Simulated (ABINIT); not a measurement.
# HfS2 (P-3m1) in ABINIT: further runs, part 2 of 3

ABINIT 10.8.3 (patched build). Earlier steps stand in the parts before.

## Step 4: Band structure, OLYP

run.abi

```
# Datasets: ground state, then fixed potential
ndtset 2

# Pseudopotentials
pp_dirpath "./"
pseudos "Hf.GGA_PBE-JTH.xml, S.GGA_PBE-JTH.xml"

# Structure
acell 3*1.0 Angstrom
rprim
     3.6396641800     0.0000000000     0.0000000000
    -1.8198320900     3.1520416411     0.0000000000
     0.0000000000     0.0000000000     6.0555624700
ntypat 2
znucl 72 16
natom 3
typat 1 2 2
xred
     0.0000000000     0.0000000000     0.0000000000
     0.3333333333     0.6666666667     0.2360479500
     0.6666666667     0.3333333333     0.7639520500

# Plane-wave basis
ecut 544.227725 eV
pawecutdg 40.0

# Exchange and correlation
ixc -110131

# Bands and occupations
occopt 3
tsmear 0.00183747

# SCF cycle
nstep 100

# Output
iomode 3
prtwf 0
prteig 0
prtebands 0
prtden1 1
prtvha1 1
prtvclmb1 1
prtpot1 1

# Dataset 1
kptopt1 1
ngkpt1 8 8 5
nshiftk1 1
shiftk1 0.0 0.0 0.0
nband1 16
tolvrs1 1.0e-9

# Dataset 2: bands along G-M-K-G-A-L-H-A
iscf2 -2
getden2 1
nband2 20
nbdbuf2 2
tolwfr2 1.0e-12
kptopt2 -7
ndivsm2 6
prteig2 1
kptbounds2
     0.0000000000     0.0000000000     0.0000000000
     0.5000000000     0.0000000000     0.0000000000
     0.3333333333     0.3333333333     0.0000000000
     0.0000000000     0.0000000000     0.0000000000
     0.0000000000     0.0000000000     0.5000000000
     0.5000000000     0.0000000000     0.5000000000
     0.3333333333     0.3333333333     0.5000000000
     0.0000000000     0.0000000000     0.5000000000
```

Potentials or basis: JTH PAW PBE v2.0.

Command:

```sh
$ abinit run.abi > log 2>&1
```

run.abo:

```text
.Version 10.8.3 of ABINIT
 DATASET    1 : space group P-3 m 1 (#164); Bravais hP (primitive hexag.)
================================================================================
 Values of the parameters that define the memory need for DATASET  1.
     intxc =       0    ionmov =       0      iscf =      17    lmnmax =      18
     lnmax =       6     mgfft =      48  mpssoang =       3    mqgrid =    3258
     natom =       3  nloc_mem =       2    nspden =       1   nspinor =       1
    nsppol =       1      nsym =      12    n1xccc =       1    ntypat =       2
    occopt =       3   xclevel =       2
       mpw =        2020          nfft =       43200          nkpt =          40
 PAW method is used; the additional fine FFT grid is defined by:
   mgfftf=        72    nfftf =    115200
================================================================================
================================================================================

 DATASET    2 : space group P-3 m 1 (#164); Bravais hP (primitive hexag.)
================================================================================
 Values of the parameters that define the memory need for DATASET  2.
     intxc =       0    ionmov =       0      iscf =      -2    lmnmax =      18
     lnmax =       6     mgfft =      48  mpssoang =       3    mqgrid =    3258
     natom =       3  nloc_mem =       2    nspden =       1   nspinor =       1
    nsppol =       1      nsym =      12    n1xccc =       1    ntypat =       2
    occopt =       3   xclevel =       2
       mpw =        2021          nfft =       43200          nkpt =          71
 PAW method is used; the additional fine FFT grid is defined by:
   mgfftf=        72    nfftf =    115200
================================================================================
================================================================================

--------------------------------------------------------------------------------
------------- Echo of variables that govern the present computation ------------
[... 931 lines left out ...]
 Eigenvalues (hartree) for nkpt=  71  k points:
 kpt#   1, nband= 20, wtk=  1.00000, kpt=  0.0000  0.0000  0.0000 (reduced coord)
  -2.25418   -1.09431   -1.08984   -1.08984   -0.42815   -0.36925   -0.11442   -0.05249
  -0.05249    0.04518    0.04526    0.04526    0.12552    0.12552    0.15147    0.25234
   0.25234    0.26978    0.27368    0.40507
 kpt#   2, nband= 20, wtk=  1.00000, kpt=  0.0417  0.0000  0.0000 (reduced coord)
  -2.25418   -1.09429   -1.08995   -1.08986   -0.42742   -0.36937   -0.11355   -0.05346
  -0.05209    0.04025    0.04331    0.04568    0.12632    0.12791    0.15252    0.24799
   0.25202    0.27280    0.28100    0.40569
 kpt#   3, nband= 20, wtk=  1.00000, kpt=  0.0833  0.0000  0.0000 (reduced coord)
  -2.25417   -1.09422   -1.09028   -1.08994   -0.42526   -0.36971   -0.11099   -0.05609
  -0.05093    0.02728    0.03819    0.04669    0.12699    0.13429    0.15592    0.24189
   0.25133    0.28144    0.29600    0.40166
 kpt#   4, nband= 20, wtk=  1.00000, kpt=  0.1250  0.0000  0.0000 (reduced coord)
  -2.25415   -1.09413   -1.09080   -1.09006   -0.42177   -0.37026   -0.10684   -0.05963
  -0.04916    0.00995    0.03141    0.04699    0.12571    0.14300    0.16135    0.23850
   0.25089    0.29449    0.31382    0.39760
 kpt#   5, nband= 20, wtk=  1.00000, kpt=  0.1667  0.0000  0.0000 (reduced coord)
[... 253 lines left out ...]
  -0.04841    0.00832    0.01268    0.02538    0.13232    0.13562    0.17765    0.23921
   0.25506    0.32172    0.34225    0.39248
 kpt#  69, nband= 20, wtk=  1.00000, kpt=  0.0513  0.0513  0.5000 (reduced coord)
  -2.25416   -1.09421   -1.09034   -1.08995   -0.41946   -0.37860   -0.08158   -0.06102
  -0.04996    0.00493    0.02407    0.03406    0.12835    0.13183    0.16858    0.24741
   0.25940    0.30435    0.33569    0.39935
 kpt#  70, nband= 20, wtk=  1.00000, kpt=  0.0256  0.0256  0.5000 (reduced coord)
  -2.25418   -1.09429   -1.08996   -1.08987   -0.42188   -0.37854   -0.08373   -0.05445
  -0.05114   -0.00224    0.03694    0.04004    0.12556    0.12706    0.16245    0.25711
   0.26200    0.29045    0.33120    0.40813
 kpt#  71, nband= 20, wtk=  1.00000, kpt=  0.0000  0.0000  0.5000 (reduced coord)
  -2.25418   -1.09431   -1.08984   -1.08984   -0.42270   -0.37851   -0.08448   -0.05157
  -0.05157   -0.00538    0.04218    0.04218    0.12455    0.12455    0.16039    0.26285
   0.26285    0.28361    0.32966    0.40827

== END DATASET(S) ==============================================================
================================================================================

 -outvars: echo values of variables after computation  --------
            acell      1.8897261259E+00  1.8897261259E+00  1.8897261259E+00 Bohr
           etotal1    -7.0860525029E+01
            fcart1     3.9148844995E-29 -2.4862855816E-28 -0.0000000000E+00
                       1.1744653499E-28 -2.0342336577E-28 -2.7568759370E-03
                      -1.5659537998E-28  4.5205192393E-28  2.7568759370E-03
            rprim      3.6396641800E+00  0.0000000000E+00  0.0000000000E+00
                      -1.8198320900E+00  3.1520416411E+00  0.0000000000E+00
                       0.0000000000E+00  0.0000000000E+00  6.0555624700E+00
           strten1    -5.2490124727E-05 -5.2490124561E-05 -1.0669951639E-04
                       0.0000000000E+00  0.0000000000E+00  0.0000000000E+00
           xangst      0.0000000000E+00  0.0000000000E+00  0.0000000000E+00
                      -4.5901713174E-16  2.1013610941E+00  1.4294031071E+00
                       1.8198320900E+00  1.0506805470E+00  4.6261593629E+00
             xred      0.0000000000E+00  0.0000000000E+00  0.0000000000E+00
                       3.3333333333E-01  6.6666666667E-01  2.3604795000E-01
                       6.6666666667E-01  3.3333333333E-01  7.6395205000E-01
 Calculation completed.
```

What came out:

```yaml
Free_energy: -1928.2131 eV
Pressure: 2.1 GPa
Largest_force: 0.142 eV/Å
Band_gap_on_the_k_mesh: 1.35 eV, indirect (least direct gap 2.06 eV)
Band_gap_along_the_path: 1.34 eV, indirect (least direct gap 2.11 eV)
Valence_electrons_inside_the_program's_atomic_spheres: Hf 9.40; S 3.64
```

Forces in eV/Å, atoms in the order of the input:
```
Hf   0.000  0.000  0.000
S    0.000  0.000 -0.142
S    0.000  0.000  0.142
```

Levels at the corners of the path, in eV from the valence-band top:
```
point  band 8  band 9  band 10  band 11  band 12  band 13  band 14  band 15  band 16  band 17
    Γ   -2.71   -2.71    -0.05    -0.05    -0.05     2.14     2.14     2.84     5.59     5.59
    M   -2.78   -2.40    -2.30    -1.66    -1.22     1.47     4.15     4.19     6.43     6.61
    K   -3.34   -3.34    -1.98    -1.98    -1.58     2.78     3.83     3.83     5.85     5.85
    Γ   -2.71   -2.71    -0.05    -0.05    -0.05     2.14     2.14     2.84     5.59     5.59
    A   -2.68   -2.68    -1.43    -0.13    -0.13     2.11     2.11     3.09     5.87     5.87
    L   -3.19   -2.50    -2.20    -1.06    -0.90     1.34     4.13     4.21     6.05     6.26
    H   -3.48   -3.48    -1.93    -1.73    -1.73     2.91     3.58     3.58     6.29     6.29
    A   -2.68   -2.68    -1.43    -0.13    -0.13     2.11     2.11     3.09     5.87     5.87
```

Caveat: the PAW data sets were made with another functional, which shifts forces and pressure a little; spin-orbit coupling is left out, which moves the levels of the heavy elements; this functional lacks dispersion, which binds the layers, so the pressure and a relaxed spacing across them are unreliable.

## Step 5: Band structure, LDA-VWN

run.abi

```
ndtset 2

pp_dirpath "./"
pseudos "Hf.LDA_PW-JTH.xml, S.LDA_PW-JTH.xml"

acell 3*1.0
rprim
     6.8779684858     0.0000000000     0.0000000000
    -3.4389842429     5.9564954351     0.0000000000
     0.0000000000     0.0000000000    11.4433545989
ntypat 2
znucl 72 16
natom 3
typat 1 2 2
xred
     0.0000000000     0.0000000000     0.0000000000
     0.3333333333     0.6666666667     0.2360479500
     0.6666666667     0.3333333333     0.7639520500

ecut 544.227725 eV
pawecutdg 40.0

ixc -1007

occopt 3
tsmear 0.00183747

nstep 100

iomode 3
prtwf 0
prteig 0
prtebands 0
prtden1 1
prtvha1 1
prtvclmb1 1
prtpot1 1

kptopt1 1
ngkpt1 8 8 5
nshiftk1 1
shiftk1 0.0 0.0 0.0
nband1 16
tolvrs1 1.0e-9

iscf2 -2
getden2 1
nband2 20
nbdbuf2 2
tolwfr2 1.0e-12
kptopt2 -7
ndivsm2 5
prteig2 1
prtvol2 -3
kptbounds2
     0.0000000000     0.0000000000     0.0000000000
     0.5000000000     0.0000000000     0.0000000000
     0.3333333333     0.3333333333     0.0000000000
     0.0000000000     0.0000000000     0.0000000000
     0.0000000000     0.0000000000     0.5000000000
     0.5000000000     0.0000000000     0.5000000000
     0.3333333333     0.3333333333     0.5000000000
     0.0000000000     0.0000000000     0.5000000000
```

Potentials or basis: JTH PAW LDA v2.0.

Command:

```sh
$ abinit run.abi > log 2>&1
```

Results (log left out):

```
Free energy                                           : -1937.2986 eV
Pressure                                              : -4.4 GPa
Largest force                                         : 0.270 eV/Å
Band gap on the k mesh                                : 1.06 eV, indirect (least direct gap 1.77 eV)
Band gap along the path                               : 1.04 eV, indirect (least direct gap 1.84 eV)
Valence electrons inside the program's atomic spheres : Hf 9.44; S 3.60
```

Forces in eV/Å, atoms in the order of the input:
```
Hf   0.000  0.000  0.000
S    0.000  0.000 -0.270
S    0.000  0.000  0.270
```

Stress tensor (GPa, compression positive):
```
-4.93  0.00  0.00
 0.00 -4.93  0.00
 0.00  0.00 -3.23
```

Levels at the corners of the path, in eV from the valence-band top:
```csv
point,band 10,band 11,band 12,band 13,band 14,band 15
Γ,-0.07,-0.03,-0.03,1.88,1.88,2.54
M,-2.43,-1.78,-1.23,1.19,3.90,3.90
K,-2.04,-2.04,-1.63,2.46,3.61,3.61
Γ,-0.07,-0.03,-0.03,1.88,1.88,2.54
A,-1.69,-0.12,-0.12,1.85,1.85,2.79
L,-2.30,-1.05,-0.90,1.04,3.89,3.94
H,-2.05,-1.76,-1.76,2.63,3.30,3.30
A,-1.69,-0.12,-0.12,1.85,1.85,2.79
```

Caveat: spin-orbit coupling is left out, which moves the levels of the heavy elements.

(Continued in part 3 of 3.)
